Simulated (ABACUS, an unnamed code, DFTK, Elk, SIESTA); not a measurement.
**Fitting the PBE energy curve of SrO**

```cif
data_structure
_symmetry_space_group_name_H-M 'Fm-3m'
_symmetry_Int_Tables_number 225
_cell_length_a 5.1326
_cell_length_b 5.1326
_cell_length_c 5.1326
_cell_angle_alpha 90.000
_cell_angle_beta 90.000
_cell_angle_gamma 90.000
_cell_volume 135.21
loop_
_atom_site_label
_atom_site_type_symbol
_atom_site_symmetry_multiplicity
_atom_site_Wyckoff_symbol
_atom_site_fract_x
_atom_site_fract_y
_atom_site_fract_z
_atom_site_occupancy
Sr1 Sr 4 b 0.50000 0.00000 0.00000 1
O1 O 4 a 0.00000 0.00000 0.00000 1
```

The cell was scaled at fixed shape and fractions and run with SIESTA, files PseudoDojo sr-pbe-0.4.1-standard, DZP (energy shift 0.003 Ry; two zetas on semicore shells; d shell added on Sr); PBE, k mesh 9 × 9 × 9 on the cell of 2 atoms, fermi-dirac occupations of 0.05 eV, no spin polarisation, no spin-orbit coupling. Energies are those that the program minimises, any entropy of the smearing included.

```csv
V (Å³/atom),energy over the lowest row (meV/atom)
15.8873,57.51
16.2253,35.85
16.5634,?
16.9014,8.74
17.2394,2.25
17.5774,0.00
17.9155,1.44
```

Task: Fit the third-order Birch-Murnaghan form, give V0, B0 and B′, and predict the energy left open.

Result: With y = (V0/V)^(2/3), E = E0 + (9 V0 B0/16) [(y - 1)³ B′ + (y - 1)² (6 - 4y)]. Least squares through the rows shown give V0 = 17.6094 Å³/atom, E0 = -0.04 meV, B0 = 92.15 GPa (1 eV/Å³ = 160.218 GPa) and B′ = 4.04, with a largest miss of 0.03 meV. At V = 16.5634 the form with these constants gives 19.76 meV; the run gave 19.75 meV an atom. Other set-ups at this level, from all their volumes (Å³/atom, GPa): ABACUS, PseudoDojo NC SR 0.4.1 PBE standard, plane waves: V0 17.488, B0 84.79; the unnamed code, unnamed-code PAW (earlier soft set): V0 17.527, B0 84.7; DFTK, PseudoDojo SR PBE 0.4.1 standard (PBE): V0 17.489, B0 84.75; Elk, all-electron APW+lo, large basis: V0 17.523, B0 84.36. Measured volume: 17.18 Å³/atom at 298.15 K (a printed reference work), so the fit lies +2.5 % from it. The runs are for a static lattice.

Wall times with 2 atoms in the input: PBE equation of state in the unnamed code, 6.3 s on one thread. The times give a sense of scale. The hosts were shared with other jobs. The unnamed code was a development build.
